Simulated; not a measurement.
The system is NaFeO2.

```xyz
4
Lattice="1.5090 0.8712 5.3371 -1.5090 0.8712 5.3371 0.0000 -1.7424 5.3371" Properties=species:S:1:pos:R:3 pbc="T T T"
Fe    0.0000    0.0000    8.0056
Na    0.0000    0.0000    0.0000
O     0.0000    0.0000    3.7604
O     0.0000    0.0000   12.2508
```

The cell is a database's computed one.

* Program: an electronic-structure code
* Task: relaxation of cell and atoms
* Functional: revPBE
* Dispersion: D4
* Potentials or basis: built-in PAW
* Cutoff: 420 eV (not typed: the program's choice for these potentials)
* k mesh: 10 × 10 × 10
* Occupations: fermi-dirac, width 0.05 eV
* Spin: collinear spin, ferromagnetic start
* Starting moments: [3.0, 0.0, 0.0, 0.0] μB

At the start: volume 10.52 Å³/atom.

Q: How do energy, volume and symmetry change on relaxing?

A: It ends after 8 steps and the volume is 10.91 Å³/atom (+3.6 %); space group R-3m (No. 166, to 0.05 Å); moment 4.95 μB per cell.

The path:
```
step  energy change (eV)  largest force (eV/Å)  volume (Å³)
   1              0.0000                0.2316        42.10
   2             -0.0142                0.0649        42.83
   3             -0.0164                0.0026        43.53
   4             -0.0164                0.0014        43.54
   5             -0.0220                0.0025        43.54
   6             -0.0217                0.0222        43.64
   7             -0.0218                0.0005        43.62
   8             -0.0221                0.0004        43.62
```

Final structure:
```
Fe Na O
1.0
     1.52287    0.87923    5.43013
    -1.52287    0.87923    5.43013
     0.00000   -1.75846    5.43013
Fe Na O
1 1 2
Cartesian
  0.0000 0.0000 8.1452
  0.0000 0.0000 0.0000
  0.0000 0.0000 3.8241
  0.0000 0.0000 12.4663
```

Caveat: the plane-wave basis is chosen anew once the cell has moved, so the energies of steps on either side of that aren't comparable; the pressure holds a Pulay correction of +0.5 GPa for the finite cutoff; a cell with one magnetic atom can't hold antiferromagnetic order, which such compounds often take; the PAW data sets come from PBE, with cores solved anew for the run's functional, which leaves a small shift of forces and pressure.

Timing: the revPBE+D4 cell relaxation behind this (4 atoms in its input) needed 57 s on 2 threads of Arm Neoverse V1, with a peak memory of 0.48 GiB. Command: `dft run input.yaml --threads 2 --pin off --max-ram 5632MiB --backend cpu --events-out ev --progress --plain --runs-dir out`. The host was shared, so the time is rough. The program was a development build.
